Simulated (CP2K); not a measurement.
Crystal: Ta2C.

```xyz
3
Lattice="3.1059 0.0000 0.0000 -1.5530 2.6898 0.0000 0.0000 0.0000 4.9464" Properties=species:S:1:pos:R:3 pbc="T T T"
Ta    1.5530    0.8966    3.6999
Ta    0.0000    1.7932    1.2465
C     0.0000    0.0000    0.0000
```

Base run:

| Item | Value |
| --- | --- |
| Program | CP2K 2026.2 |
| Functional | PBE |
| Potentials or basis | POTENTIAL_UZH Ta GTH-PBE-q13, C GTH-PBE-q4; TZVP-MOLOPT-PBE-GTH basis |
| Density cutoff | 9184 eV |
| k mesh | 10 × 10 × 6 |
| Occupations | fermi-dirac, width 0.05 eV |
| Spin | no spin polarisation |

Its results: band gap on the k mesh none (metal or under the smearing width); pressure 2.0 GPa; largest force 0.127 eV/Å.

Question: The run is repeated on the same cell with these changes: functional from PBE to AM05. What comes out?

Answer: Band gap on the k mesh none (metal or under the smearing width); pressure -4.4 GPa; largest force 0.065 eV/Å.

AM05 binds more tightly than PBE, so the same cell stands under less pressure.

Caveats: the basis of atomic orbitals isn't converged, which shifts pressures, moduli and gaps; the potentials were made for another functional, which shifts forces and pressure (some runs).

Timing: of two timed runs behind this (inputs of 3 atoms), the shorter needed 1.8 min of wall time and the longer 2.6 min, on one thread of Arm Neoverse V2. Launch command: `OMP_NUM_THREADS=1 cp2k.psmp -i ta2c_charges.inp -o ta2c_charges.out`. The hosts were shared, so the times are rough.
